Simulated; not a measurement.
# ZrH2: strain energy, fitted

ZrH2, I4/mmm, a = 3.522 Å, c = 4.430 Å. The structure is a COD entry; whether it is the stable form wasn't checked. The program: r2SCAN, PAW, 500 eV, Γ-centred 10×10×8 mesh on 6 atoms, Gaussian smearing 0.10 eV; no spin polarisation. Series: strain along c alone, the other axes held, atoms fixed by symmetry; x is the strain in per cent. y is the free energy over the unstrained cell, V0 = 9.157 Å³/atom.

```
x (%) y (meV/atom)
 -6.0             ?
 -4.0          7.50
 -2.0          1.60
  0.0          0.00
  2.0          2.23
  4.0          7.53
  6.0         15.57
```

Problem. Fit y = c2 x² + c3 x³ to the other rows, turn c2 into a modulus, and predict the missing energy.

Solution. Least squares on the rows shown. y = 0.45889 x² − 0.0036067 x³. In eV per unit strain² c2 is 4.589; this is C33 with relaxed ions (E = ½ C33 V0 ε²): 2 × 4.589 × 160.2 / (9.157) = 161 GPa. The unstrained cell keeps some stress along the strain, worth a slope of 0.22 meV/atom per %, which the form leaves out. With a term in x⁴ added, the coefficient of x² becomes 0.5000, 9 % more, which shows how far this figure hangs on the form. At x = -6.0 the fit asked for gives 17.30 meV/atom. The run gave 17.96 meV/atom, so the fit is 0.66 meV/atom too low, 3.7 % of the span of the series, against an rms of 0.30 meV/atom on the fitted rows. The row lies outside the fitted range. With a term in x⁴ added, a fit to the same known rows predicts 15.30 meV/atom, further off still.

Run times: 6 of the runs behind this (r2SCAN single point; inputs of 6 atoms) took 14 to 15 s of wall time each (median 15 s), on one thread (processor not recorded). The program was a development build.
